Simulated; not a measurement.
# BaAs$_{2}$Pd$_{2}$: computed properties

These are results of an electronic-structure code, DFT PBE, scalar-relativistic, plane waves, PAW, not measurements.

Plane waves to 420 eV, a k mesh through Γ of 12×12×12 on the computed 5-atom cell and Gaussian smearing (0.10 eV); no spin polarisation.

The structure is relaxed at this level of theory with its symmetry kept. Whether it is the stable form of this composition wasn't checked.

```cif
data_structure
_symmetry_space_group_name_H-M 'P 1'
_symmetry_Int_Tables_number 1
_cell_length_a 6.1999
_cell_length_b 6.1999
_cell_length_c 6.1999
_cell_angle_alpha 137.218
_cell_angle_beta 137.218
_cell_angle_gamma 62.103
_cell_volume 108.64
loop_
_atom_site_label
_atom_site_type_symbol
_atom_site_fract_x
_atom_site_fract_y
_atom_site_fract_z
_atom_site_occupancy
Ba1 Ba 0.00000 0.00000 0.00000 1
As1 As 0.63082 0.63082 0.00000 1
As2 As 0.36918 0.36918 0.00000 1
Pd1 Pd 0.25000 0.75000 0.50000 1
Pd2 Pd 0.75000 0.25000 0.50000 1
```

- Space group: I4/mmm (No. 139)
- Volume per atom: 21.73 Å³
- Formation energy from the elements' standard states (uncorrected): -0.760 eV/atom
- Kohn–Sham band gap: none (metal)
- Density of states at the Fermi level: 2.21 states/eV per cell
- Löwdin character within 0.5 eV of the Fermi level: As 4p 49 %, Pd 4d 34 %, unprojected 14 %
- Bader charges (e): Ba (1 in the cell) 1.25, As (2 in the cell) -0.32, Pd (2 in the cell) -0.30

Spin-orbit coupling is left out, which matters for the bands of heavy elements.

Cost: 1 run of about 3.2 core-minutes, on Arm Neoverse V2 (shared hosts).